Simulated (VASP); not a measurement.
**AgCl in VASP: one cell, several levels of theory**

What does VASP give for the known phase of AgCl with 2 atoms a cell, the cell held fixed? Runs: PBE, r2SCAN.

The COD entry's cell or inner coordinates are ideal or old and differ from later refinements, so a difference from it is no clean test against experiment.

Code: VASP 6.6.1. PAW datasets, plane waves. Computed at 0 K without zero-point motion; spin polarisation is off.

**Measured values to compare with.**

From a printed reference work, data compilation, for a bulk crystal of AgCl: band gap 3.249 eV (indirect).

The results are compared with them further down.

## 1. The structure to begin with

The cell comes from an earlier relaxation with r2SCAN in another program.

It is cubic, Fm-3m (No. 225); a = 5.546 Å in the conventional setting, 21.33 Å³ an atom. Ag has 6 Cl at 2.77 Å; Cl has 6 Ag at 2.77 Å.

Coordinates:

```cif
data_structure
_symmetry_space_group_name_H-M 'P 1'
_symmetry_Int_Tables_number 1
_cell_length_a 3.9219
_cell_length_b 3.9219
_cell_length_c 3.9219
_cell_angle_alpha 60.000
_cell_angle_beta 60.000
_cell_angle_gamma 60.000
_cell_volume 42.65
loop_
_atom_site_label
_atom_site_type_symbol
_atom_site_fract_x
_atom_site_fract_y
_atom_site_fract_z
_atom_site_occupancy
Ag1 Ag 0.00000 0.00000 0.00000 1
Cl1 Cl 0.50000 0.50000 0.50000 1
```

## 2. PBE at this geometry

The input, INCAR:

```
ENCUT = 520.000000
SIGMA = 0.020000
EDIFF = 1.00e-07
GGA = PE
PREC = Accurate
IBRION = -1
ISIF = 2
ISMEAR = -1
NBANDS = 16
NELM = 120
NSW = 0
LASPH = .TRUE.
LCHARG = .FALSE.
LWAVE = .FALSE.
LREAL = .FALSE.
```

The input, KPOINTS:

```
KPOINTS created by Atomic Simulation Environment
0
Gamma
8 8 8
0 0 0
```

The input, KPOINTS_OPT:

```
special points
8
Reciprocal
0.0000000000 0.0000000000 0.0000000000 1
0.5000000000 0.0000000000 0.5000000000 1
0.6250000000 0.2500000000 0.6250000000 1
0.3750000000 0.3750000000 0.7500000000 1
0.5000000000 0.5000000000 0.5000000000 1
0.5000000000 0.2500000000 0.7500000000 1
0.0375000000 0.0375000000 0.0750000000 1
0.0000000000 0.0000000000 0.5000000000 1
```

The input, POSCAR:

```
Ag Cl
 1.0000000000000000
     0.0000000000000000    2.7731725636721740    2.7731725636721740
     2.7731725636721740    0.0000000000000000    2.7731725636721740
     2.7731725636721740    2.7731725636721740    0.0000000000000000
 Ag  Cl
   1   1
Cartesian
 -0.0000000000000000 -0.0000000000000000 -0.0000000000000000
  2.7731725636721736  2.7731725636721736  2.7731725636721736
```

Potentials: the recommended PBE PAW datasets, 18 valence electrons in the neutral cell.

Command:

```
$ mpirun -np 1 vasp_std
```

Standard output, without the iteration lines:

```text
POSCAR found type information on POSCAR AgCl
 POSCAR found :  2 types and       2 ions
 LDA part: xc-table for (Slater+PW92), standard interpolation
 POSCAR, INCAR and KPOINTS ok, starting setup
 FFT: planning ... GRIDC
 FFT: planning ... GRID_SOFT
 FFT: planning ... GRID
 WAVECAR not read
 entering main loop
 Start KPOINTS_OPT (optional k-point list driver)
k-point batch [1-8\8]
```

OSZICAR:

```text
N       E                     dE             d eps       ncg     rms          rms(c)
DAV:   1     0.103649741229E+03    0.10365E+03   -0.87326E+03   928   0.102E+03
DAV:   2    -0.175806540135E+01   -0.10541E+03   -0.96588E+02  1160   0.226E+02
DAV:   3    -0.555046617382E+01   -0.37924E+01   -0.37846E+01  1192   0.451E+01
DAV:   4    -0.557736474745E+01   -0.26899E-01   -0.26897E-01  1144   0.409E+00
DAV:   5    -0.557773292505E+01   -0.36818E-03   -0.36817E-03  1184   0.470E-01    0.616E+00
DAV:   6    -0.539893294139E+01    0.17880E+00   -0.24529E-01  1144   0.642E+00    0.400E+00
DAV:   7    -0.539497008064E+01    0.39629E-02   -0.95695E-02  1112   0.206E+00    0.197E+00
DAV:   8    -0.539429116578E+01    0.67891E-03   -0.46254E-03  1064   0.701E-01    0.311E-01
DAV:   9    -0.539436884557E+01   -0.77680E-04   -0.50003E-04  1152   0.278E-01    0.386E-02
DAV:  10    -0.539443370258E+01   -0.64857E-04   -0.91913E-05  1128   0.847E-02    0.291E-02
DAV:  11    -0.539443785909E+01   -0.41565E-05   -0.47609E-06  1144   0.154E-02    0.352E-03
DAV:  12    -0.539443794843E+01   -0.89338E-07   -0.43956E-07  1064   0.523E-03
   1 F= -.53944379E+01 E0= -.53944379E+01  d E =-.199870E-11
       N       E                     dE             ncg
DAV:   1     0.113638652115E+04   -0.30505E+04      256
DAV:   2     0.322784882976E+03   -0.81360E+03      320
DAV:   3     0.295837759958E+03   -0.26947E+02      312
DAV:   4     0.295667960461E+03   -0.16980E+00      336
DAV:   5     0.295665637143E+03   -0.23233E-02      320
DAV:   6     0.295665596255E+03   -0.40888E-04      312
DAV:   7     0.295665595424E+03   -0.83146E-06      352
DAV:   8     0.295665595409E+03   -0.14636E-07      280
```

The lines after F= are the extra pass for the points of KPOINTS_OPT, at fixed density; their E is not a total energy.

From OUTCAR:

```text
k-points           NKPTS =     29   k-points in BZ     NKDIM =     29   number of bands    NBANDS=     16

   NELECT =      18.0000    total number of electrons

   dimension x,y,z NGX =    30 NGY =   30 NGZ =   30
   dimension x,y,z NGXF=    60 NGYF=   60 NGZF=   60

  energy-cutoff  :      520.00
  volume of cell :       42.65
      direct lattice vectors                 reciprocal lattice vectors
     0.000000000  2.773172564  2.773172564    -0.180298913  0.180298913  0.180298913
     2.773172564  0.000000000  2.773172564     0.180298913 -0.180298913  0.180298913
     2.773172564  2.773172564  0.000000000     0.180298913  0.180298913 -0.180298913

 k-points in reciprocal lattice and weights: KPOINTS created by Atomic Simulation Env
   0.00000000  0.00000000  0.00000000       0.002
   0.12500000  0.00000000  0.00000000       0.016
   0.25000000  0.00000000  0.00000000       0.016
   0.37500000  0.00000000  0.00000000       0.016
   0.50000000  0.00000000  0.00000000       0.008
   0.12500000  0.12500000  0.00000000       0.012
   0.25000000  0.12500000  0.00000000       0.047
   0.37500000  0.12500000  0.00000000       0.047
[... 21 more k-points ...]

 E-fermi :   4.2871

 k-point     1 :       0.0000    0.0000    0.0000
  band No.  band energies     occupation
      1     -11.3311      2.00000
      2       1.3779      2.00000
      3       1.3779      2.00000
      4       1.3779      2.00000
      5       1.4189      2.00000
      6       1.4189      2.00000
      7       1.4947      2.00000
      8       1.4947      2.00000
      9       1.4947      2.00000
     10       4.7258      0.00000
     11      14.6719      0.00000
     12      14.6719      0.00000
     13      14.6719      0.00000
     14      16.2019      0.00000
     15      17.1337      0.00000
     16      17.1337      0.00000

 k-point     2 :       0.1250    0.0000    0.0000
  band No.  band energies     occupation
      1     -11.2713      2.00000
      2       0.6671      2.00000
      3       0.7260      2.00000
      4       0.7260      2.00000
      5       1.4323      2.00000
      6       1.4323      2.00000
      7       1.6639      2.00000
      8       2.2556      2.00000
      9       2.2556      2.00000
     10       5.4372      0.00000
     11      13.3034      0.00000
     12      14.3370      0.00000
     13      14.3370      0.00000
     14      15.8600      0.00000
     15      15.8600      0.00000
     16      16.5619      0.00000

 k-point     3 :       0.2500    0.0000    0.0000
  band No.  band energies     occupation
      1     -11.1206      2.00000
      2      -0.3608      2.00000
      3       0.1524      2.00000
      4       0.1524      2.00000
      5       1.5579      2.00000
      6       1.5579      2.00000
      7       1.8151      2.00000
      8       3.0163      2.00000
      9       3.0163      2.00000
     10       6.7536      0.00000
     11      11.6360      0.00000
     12      13.0180      0.00000
     13      13.0180      0.00000
     14      16.0982      0.00000
     15      16.0982      0.00000
     16      16.4251      0.00000

 k-point     4 :       0.3750    0.0000    0.0000
  band No.  band energies     occupation
      1     -10.9605      2.00000
      2      -1.1366      2.00000
      3      -0.2129      2.00000
      4      -0.2129      2.00000
      5       1.6886      2.00000
      6       1.6886      2.00000
      7       1.9791      2.00000
      8       3.5938      2.00000
      9       3.5938      2.00000
     10       7.7744      0.00000
     11      10.5934      0.00000
     12      11.9061      0.00000
     13      11.9061      0.00000
     14      16.7567      0.00000
     15      16.9604      0.00000
     16      16.9604      0.00000

 k-point     5 :       0.5000    0.0000    0.0000
  band No.  band energies     occupation
      1     -10.8910      2.00000
      2      -1.4215      2.00000
      3      -0.3381      2.00000
      4      -0.3381      2.00000
      5       1.7443      2.00000
      6       1.7443      2.00000
      7       2.0571      2.00000
      8       3.8169      2.00000
      9       3.8169      2.00000
     10       8.0612      0.00000
     11      10.3508      0.00000
     12      11.4906      0.00000
     13      11.4906      0.00000
     14      17.3993      0.00000
     15      17.5443      0.00000
     16      17.5443      0.00000

 k-point     6 :       0.1250    0.1250    0.0000
  band No.  band energies     occupation
      1     -11.2535      2.00000
      2       0.1823      2.00000
      3       1.0128      2.00000
      4       1.0128      2.00000
      5       1.3296      2.00000
      6       1.4461      2.00000
      7       1.8612      2.00000
      8       1.8612      2.00000
      9       2.2742      2.00000
     10       5.7211      0.00000
     11      13.6327      0.00000
     12      13.7531      0.00000
     13      14.1819      0.00000
     14      14.1819      0.00000
     15      17.7798      0.00000
     16      17.8604      0.00000

 k-point     7 :       0.2500    0.1250    0.0000
  band No.  band energies     occupation
      1     -11.1387      2.00000
      2      -0.3876      2.00000
      3       0.4576      2.00000
      4       0.5300      2.00000
      5       1.3971      2.00000
      6       1.5772      2.00000
      7       1.8806      2.00000
      8       2.3418      2.00000
      9       2.8534      2.00000
     10       6.8006      0.00000
     11      11.8527      0.00000
     12      12.6715      0.00000
     13      13.6207      0.00000
     14      14.7353      0.00000
     15      17.2750      0.00000
     16      17.8386      0.00000

 k-point     8 :       0.3750    0.1250    0.0000
  band No.  band energies     occupation
      1     -10.9872      2.00000
      2      -0.9104      2.00000
      3      -0.1196      2.00000
      4       0.0406      2.00000
      5       1.5428      2.00000
      6       1.7130      2.00000
      7       1.9606      2.00000
      8       2.9832      2.00000
      9       3.3748      2.00000
     10       7.8638      0.00000
     11      10.3908      0.00000
     12      12.0253      0.00000
     13      12.6798      0.00000
     14      15.6529      0.00000
     15      17.6304      0.00000
     16      17.7727      0.00000

 k-point     9 :       0.5000    0.1250    0.0000
  band No.  band energies     occupation
      1     -10.8889      2.00000
      2      -1.2444      2.00000
      3      -0.3252      2.00000
      4      -0.2475      2.00000
      5       1.6838      2.00000
      6       1.7588      2.00000
      7       2.0273      2.00000
      8       3.4627      2.00000
      9       3.5298      2.00000
     10       8.5272      0.00000
     11       9.6162      0.00000
     12      11.8713      0.00000
     13      11.9584      0.00000
     14      16.7139      0.00000
     15      17.7013      0.00000
     16      18.4671      0.00000

 k-point    10 :      -0.3750    0.1250    0.0000
  band No.  band energies     occupation
      1     -10.9092      2.00000
      2      -1.1904      2.00000
      3      -0.3030      2.00000
      4      -0.1913      2.00000
      5       1.6955      2.00000
      6       1.7250      2.00000
      7       2.0147      2.00000
      8       3.1300      2.00000
      9       3.7798      2.00000
     10       8.4828      0.00000
     11       9.8189      0.00000
     12      11.8382      0.00000
     13      11.8620      0.00000
     14      16.6654      0.00000
     15      17.5778      0.00000
     16      18.0922      0.00000

 k-point    11 :      -0.2500    0.1250    0.0000
  band No.  band energies     occupation
      1     -11.0342      2.00000
      2      -0.7459      2.00000
      3      -0.1310      2.00000
      4       0.2274      2.00000
      5       1.5697      2.00000
      6       1.6575      2.00000
      7       1.9456      2.00000
      8       2.5674      2.00000
      9       3.5825      2.00000
     10       7.5923      0.00000
     11      10.9693      0.00000
     12      12.1127      0.00000
     13      12.4758      0.00000
     14      15.5825      0.00000
     15      17.5479      0.00000
     16      17.6466      0.00000

 k-point    12 :      -0.1250    0.1250    0.0000
  band No.  band energies     occupation
      1     -11.1832      2.00000
      2      -0.0581      2.00000
      3       0.2366      2.00000
      4       0.7288      2.00000
      5       1.4602      2.00000
      6       1.5532      2.00000
      7       1.9715      2.00000
      8       1.9738      2.00000
      9       3.0000      2.00000
     10       6.3408      0.00000
     11      12.6593      0.00000
     12      12.7258      0.00000
     13      13.7427      0.00000
     14      14.9415      0.00000
     15      16.7533      0.00000
     16      17.5726      0.00000

[... the tables of k-points 13 to 29 left out ...]

  Total        0.3910097      0.3910097      0.3910097      0.0000000      0.0000000      0.0000000
  in kB       14.6871458     14.6871458     14.6871458      0.0000000      0.0000000      0.0000000
  external PRESSURE =      14.6871458 kB  Pullay stress =       0.0000000 kB

 POSITION                                       TOTAL-FORCE (eV/Angst)
 -----------------------------------------------------------------------------------
      0.00000      0.00000      0.00000         0.000000      0.000000      0.000000
      2.77317      2.77317      2.77317         0.000000     -0.000000     -0.000000
 -----------------------------------------------------------------------------------
    total drift:                               -0.000000      0.000000      0.000000

  FREE ENERGIE OF THE ION-ELECTRON SYSTEM (eV)
  ---------------------------------------------------
  free  energy   TOTEN  =        -5.3944379484 eV

  energy  without entropy=       -5.3944379484  energy(sigma->0) =       -5.39443795
```

Run time: 21 s. Hardware: 1 MPI rank of Intel Xeon Platinum 8488C, shared host; peak memory 0.18 GiB.

The levels at the points of KPOINTS_OPT are read from vasprun.xml.

Band energies at the special points (eV, zero at the top of v, the last band that the electrons fill by count):

```
point    v−1      v     c    c+1
    Γ  -2.32  -2.32  0.91  10.85
    X  -1.95  -1.87  2.38   8.03
    U  -1.65  -1.04  3.61   7.27
    K  -1.65  -1.04  3.61   7.27
    L   0.00   0.00  4.24   6.53
    W  -1.95  -1.18  4.20   7.89
```

The PBE gap is 0.91 eV and indirect (L to Γ), with 3.00 eV as the least direct one. Pressure: 1.47 GPa; the forces vanish within 0.01 eV/Å.

[end of part 1 of 2]
